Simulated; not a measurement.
# Calculated O-17 NMR of the central transition for K₂Ca₂C₃O₉

Cell: a refined structure from the COD, taken as it stands.

Space group R3:H (No. 146); a = 13.0100, c = 8.6150 Å, γ = 120.00°.

```csv
site,Wyckoff,site symmetry,x,y,z
K1,3a,3.,0.0000,0.0000,0.8722
K2,9b,1,0.2501,0.8961,0.4504
Ca5,3a,3.,0.0000,0.0000,0.4455
Ca6,9b,1,0.9350,0.7254,0.2352
C9,9b,1,0.8045,0.9958,0.6110
C12,9b,1,0.4742,0.1921,0.4604
O15,9b,1,0.7269,0.0010,0.6979
O18,9b,1,0.0828,0.1628,0.6367
O21,9b,1,0.9298,0.7809,0.4985
O24,9b,1,0.6292,0.5369,0.4290
O27,9b,1,0.4564,0.2532,0.3582
O30,9b,1,0.0962,0.9354,0.2628
```

One atom of each set is listed; the run and its k-mesh use a cell of 32 atoms with edges of 8.04, 8.04, 8.04 Å.

Level of theory: DFT, PBE, plane waves and PAW, scalar-relativistic, 420 eV cutoff, Γ-centred 3×3×3 k-points, Fermi–Dirac smearing 0.02 eV.

O-17 has I = 5/2 and Q = -25.58 mb (Pyykkö 2018); at 23.5 T its Larmor frequency is ν₀ = 135.7 MHz. Only the quadrupole interaction is simulated: positions count from each site's isotropic chemical shift, and J coupling is left out, as are shift anisotropy and dipolar coupling, which fast spinning averages.

(1) What does the O-17 spectrum (fast magic-angle spinning) show for each site?

## Answers

(1) 

| site | first shell | C_Q (MHz) | η | P_Q (MHz) | δ_QIS (ppm) | breadth (kHz) |
| --- | --- | --- | --- | --- | --- | --- |
| O15 | 1 C at 1.29 Å; also 2 Ca at 2.37–2.38 Å, 1 K at 2.85 Å | -7.00 | 0.93 | 7.95 | -20.6 | 6.19 |
| O18 | 1 C at 1.27 Å; also 1 Ca at 2.47 Å, 3 K at 2.74–2.98 Å | 7.17 | 0.88 | 8.04 | -21.1 | 6.40 |
| O21 | 1 C at 1.29 Å; also 3 Ca at 2.39–3.23 Å, 1 K at 3.05 Å | -7.18 | 0.96 | 8.21 | -22.0 | 6.58 |
| O24 | 1 C at 1.26 Å; also 1 Ca at 2.38 Å, 2 K at 2.68–2.81 Å | 6.87 | 0.90 | 7.74 | -19.5 | 5.91 |
| O27 | 1 C at 1.28 Å; also 2 Ca at 2.39–2.61 Å, 1 K at 2.73 Å | -6.97 | 0.92 | 7.90 | -20.3 | 6.13 |
| O30 | 1 C at 1.28 Å; also 3 Ca at 2.41–3.14 Å, 1 K at 2.81 Å | -6.88 | 0.96 | 7.87 | -20.2 | 6.04 |

δ_QIS = −(ν_Q²/30ν₀²)[I(I+1) − 3/4](1 + η²/3) × 10⁶ ppm with ν_Q = 3|C_Q|/[2I(2I−1)]; it falls as 1/B₀² in ppm, and the breadth as 1/B₀ in kHz.

The calculated pressure of 5 GPa (PBE) comes partly from the unrelaxed atoms: it is 2.3 GPa once they are relaxed in the same cell. The largest force is 1.9 eV/Å, so the atoms aren't at the calculated equilibrium and relaxing them would move these values.

Cost: of two timed runs behind this (inputs of 32 atoms), the shorter took 63 s of wall time and the longer 3.8 min, on one thread of Arm Neoverse V2. Launch command: `dft run input.yaml --threads 1 --pin off --max-ram 3072MiB --backend cpu --events-out ev --progress --plain --runs-dir out`. The hosts were shared, so the times are rough. The program was a development build.
